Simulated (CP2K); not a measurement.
Crystal: GeSe.

```
Se Ge
1.0
    10.79000    0.00000    0.00000
     0.00000    3.82000    0.00000
     0.00000    0.00000    4.38000
Se Ge
4 4
Direct
  0.14800 0.25000 0.50300
  0.64800 0.25000 0.99700
  0.35200 0.75000 0.00300
  0.85200 0.75000 0.49700
  0.87900 0.25000 0.10600
  0.37900 0.25000 0.39400
  0.62100 0.75000 0.60600
  0.12100 0.75000 0.89400
```

Base run:

```yaml
Program: CP2K 2026.2
Functional: LDA
Potentials_or_basis: POTENTIAL_UZH Se GTH-PBE-q6, Ge GTH-PBE-q4; DZVP-MOLOPT-PBE-GTH basis
Density_cutoff: 9184 eV
k_mesh: 2 × 5 × 5
Occupations: fermi-dirac, width 0.05 eV
Spin: no spin polarisation
```

Its results: band gap on the k mesh 0.62 eV, direct; pressure 2.2 GPa; largest force 0.391 eV/Å.

Q: After a change of settings the same cell gave: band gap on the k mesh 1.11 eV, direct; pressure -6.1 GPa; largest force 1.115 eV/Å. Which change was it?
A. functional from LDA to PBE
B. functional from LDA to PBEsol
C. functional from LDA to HLE16
D. functional from LDA to BLYP

A: C.

Caveats: the potentials were made for another functional, which shifts forces and pressure; an odd mesh through Γ misses points on the zone boundary, where band edges often lie; the basis of atomic orbitals isn't converged, which shifts pressures, moduli and gaps; the potentials were made for a functional far from this one (some runs).

Timing: 7 timed runs behind this (inputs of 8 atoms) took 20 to 67 s of wall time each (median 23 s), on one thread of Arm Neoverse V2. Launch command: `OMP_NUM_THREADS=1 cp2k.psmp -i gese_charges.inp -o gese_charges.out`. The hosts were shared with other jobs, which can slow a run.
